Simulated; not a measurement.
The system is Fe3Ge.

```
Ge Fe
1.0
     3.66050    0.00000    0.00000
     0.00000    3.66050    0.00000
     0.00000    0.00000    3.66050
Ge Fe
1 3
Direct
  0.00000 0.00000 0.00000
  0.50000 0.00000 0.50000
  0.50000 0.50000 0.00000
  0.00000 0.50000 0.50000
```

The cell comes from a database or a generator and needn't be the stable form of this composition.

```yaml
Program: an electronic-structure code
Task: single point
Functional: PBE
Potentials_or_basis: built-in PAW
Cutoff: "420 eV (not typed: the program's choice for these potentials)"
k_mesh: 7 × 7 × 7
Occupations: fermi-dirac, width 0.05 eV
Spin: collinear spin, ferromagnetic start
Starting_moments: "[0.0, 3.0, 3.0, 3.0] μB"
```

On this cell: pressure -3.3 GPa; largest force zero by symmetry; net moment 6.43 μB per cell; site moments Ge -0.13; Fe +2.22 μB; band gap on the k mesh none (metal or under the smearing width).

The same run follows on a disturbed copy (atoms moved at random, drawn with an rms of 0.05 Å):

```
CELL_PARAMETERS angstrom
3.66050 0.00000 0.00000
0.00000 3.66050 0.00000
0.00000 0.00000 3.66050
ATOMIC_POSITIONS crystal
Ge 0.98235 0.00119 0.00897
Fe 0.50870 0.00878 0.50875
Fe 0.49663 0.51548 0.01153
Fe 0.00413 0.49317 0.50083
```

**Question.** What changes?

**Answer.** The energy (extrapolated to zero smearing) moves by +11.7 meV/atom; pressure -2.9 GPa; largest force 0.610 eV/Å; net moment 6.41 μB per cell; site moments Ge -0.12; Fe +2.20, +2.21 μB; band gap on the k mesh none (metal or under the smearing width).

Forces on the atoms (eV/Å):
```
Ge   0.589  0.082 -0.139
Fe  -0.497 -0.084  0.021
Fe  -0.115 -0.358 -0.152
Fe   0.024  0.360  0.270
```

Stress tensor (GPa, compression positive):
```
-2.81  0.26 -0.06
 0.26 -3.04  0.08
-0.06  0.08 -2.86
```

Timing: of two timed runs behind this (PBE single point; inputs of 4 atoms), the shorter took 4.5 s of wall time and the longer 67 s, on 2 threads of Arm Neoverse V1. Launch command: `dft run input.yaml --threads 2 --pin off --max-ram 5120MiB --backend cpu --events-out ev --progress --plain --runs-dir out`. The hosts were shared, and the program was a development build.
